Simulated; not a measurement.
# TaCuN2 (R-3m): equation of state

One table from this session's results is given with a row withheld; the runs are named, their logs left out.

Program: an electronic-structure code. Level of theory: DFT PBE, scalar-relativistic, plane waves, PAW. These are calculated values, not measurements.

These runs use a low cutoff (300 eV) and a coarse mesh on purpose, to show what cheap settings give: their numbers aren't properties of the material.

## The structure to begin with

It takes space group R-3m (No. 166, trigonal). The conventional cell has a = 3.152 Å, b = 3.152 Å, c = 17.517 Å, α = 90.00°, β = 90.00°, γ = 120.00°. Around Ta (site symmetry -3m) lie 6 N at 2.11 Å. Cu (site symmetry -3m) has 2 N at 1.86 Å as nearest neighbours. Around N (site symmetry 3m) lie 1 Cu at 1.86 Å and 3 Ta at 2.11 Å.

Coordinates:

```
CELL_PARAMETERS angstrom
1.57621 0.91003 5.83890
-1.57621 0.91003 5.83890
0.00000 -1.82005 5.83890
ATOMIC_POSITIONS crystal
Ta 0.50000 0.50000 0.50000
Cu 0.00000 0.00000 0.00000
N 0.10607 0.10607 0.10607
N 0.89393 0.89393 0.89393
```

This cell comes from an earlier session at PBE: 12.563 Å³/atom at 0.01 GPa, on a 6×6×6 mesh.

Volume factors to run: 0.980, 1.020, 0.960, 1.040.

Set-up of the first run:

The input, input.yaml:

```yaml
crystal:
  lattice:
    - [1.5656322666, 0.9039182106, 5.7997159061]
    - [-1.5656322666, 0.9039182106, 5.7997159061]
    - [0.0, -1.8078364211, 5.7997159061]
  atoms:
    - { symbol: Ta, position: [0.5, 0.5, 0.5] }
    - { symbol: Cu, position: [0.0, 0.0, 0.0] }
    - { symbol: "N", position: [0.1060717353, 0.1060717353, 0.1060717353] }
    - { symbol: "N", position: [0.8939282647, 0.8939282647, 0.8939282647] }
basis:
  ecutwfc: 300
  ecutrho_ratio: 4
kpoints:
  mp_grid: { grid: [6, 6, 6] }
hamiltonian:
  xc: pbe
scf:
  occupations: { method: gaussian, width: 0.05 }
output:
  forces: true
  stress: true
  eigenvalues: true
relax:
  f_tol: 0.01
  max_steps: 40
  cell: { stress_tol: 0.1, fix: [volume] }
```

Run with:

```bash
> dft run input.yaml --threads 1 --pin off --max-ram 2560MiB --backend cpu --events-out ev --progress --plain --runs-dir out
```

Among the steps run: At 0.980 of the relaxed volume; At 1.020 of the relaxed volume; Volume × 0.960; Scaling the volume by 1.040.

One of the session's tables, all rows but one given; the rest of the session is left out.

It belongs to the step «The fit». 

| volume (Å³/atom) | energy (meV/atom) | pressure (GPa) | gap (eV) |
| --- | --- | --- | --- |
| 12.060 | 13.46 | 9.03 | 0.45 |
| 12.312 | 5.35 | 4.29 | 0.49 |
| 12.563 | 0.00 | 0.01 | 0.53 |
| 12.814 | ? | ? | ? |
| 13.065 | 13.90 | -7.02 | 0.59 |

Estimate the missing values for volume (Å³/atom) = 12.814.

Worked estimate for «energy (meV/atom)». A straight line through the neighbours (12.563, 0.00) and (13.065, 13.90) gives 0.00 + (13.90 − 0.00) × (12.814 − 12.563) / (13.065 − 12.563) = 6.95; a parabola fitted to 3 rows on both sides gives 2.85.

The run gave: energy (meV/atom): 4.83; pressure (GPa): -3.73; gap (eV): 0.57. In «energy (meV/atom)» the line misses by +2.12 and the parabola by -1.98.

To keep in mind: Warnings in the runs' records: cutoff below recommended.

Cost: 5 of the runs behind this (inputs of 4 atoms) took 16 to 85 s of wall time each (median 17 s), on one thread of Intel Xeon Platinum 8259CL (Skylake/Cascade Lake). The hosts were shared with other jobs. The program was a development build.
